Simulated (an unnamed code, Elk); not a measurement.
La (P6_3/mmc): two all-electron programs compared

```
La
1.0
     3.75000    0.00000    0.00000
    -1.87500    3.24760    0.00000
     0.00000    0.00000    6.07000
La
2
Cartesian
  0.0000 2.1651 1.5175
  1.8750 1.0825 4.5525
```

Cell and positions are as listed in the database, not relaxed. Both programs use LDA, scalar-relativistic bands, a 8×8×6 mesh for the density and a 16×16×8 mesh for the levels. Elk 11.2.3 with local patches: APW+lo, RKmax 7.5, extra and conduction local orbitals on the fine mesh. The unnamed code: LAPW with a basis error target of 1 meV/atom.

(1) How do the interband spectra along x compare, as means of ε₂ over windows of 3 eV (independent particles; Gaussian lines of σ = 0.15 eV in the unnamed code, Lorentzian lines of half width 0.19 eV in Elk)?

Answers

(1) 

```json
{"window (eV)": "3 to 6", "Elk": "4.36", "unnamed code": "4.11", "unnamed code/Elk": "0.94"}
{"window (eV)": "6 to 9", "Elk": "1.07", "unnamed code": "0.95", "unnamed code/Elk": "0.89"}
{"window (eV)": "9 to 12", "Elk": "0.60", "unnamed code": "0.55", "unnamed code/Elk": "0.92"}
{"window (eV)": "12 to 15", "Elk": "0.41", "unnamed code": "0.35", "unnamed code/Elk": "0.85"}
{"window (eV)": "15 to 18", "Elk": "1.91", "unnamed code": "1.99", "unnamed code/Elk": "1.05"}
```

Lorentzian tails move some weight between windows, most of all next to a gap or a strong peak.

Keep in mind: large density of states at the Fermi level, a magnetic or distorted state may lie lower; the listed cell is idealised, measured hot or off later refinements; these sums move with the mesh, by several per cent and more for small sheets; Fermi surface not resolved by the mesh.

Wall time of the runs with 2 atoms in the input: LDA band structure in the unnamed code, 92 s on one thread of Intel Xeon Platinum 8488C (Sapphire Rapids). The hosts were shared, and the unnamed code was a development build.
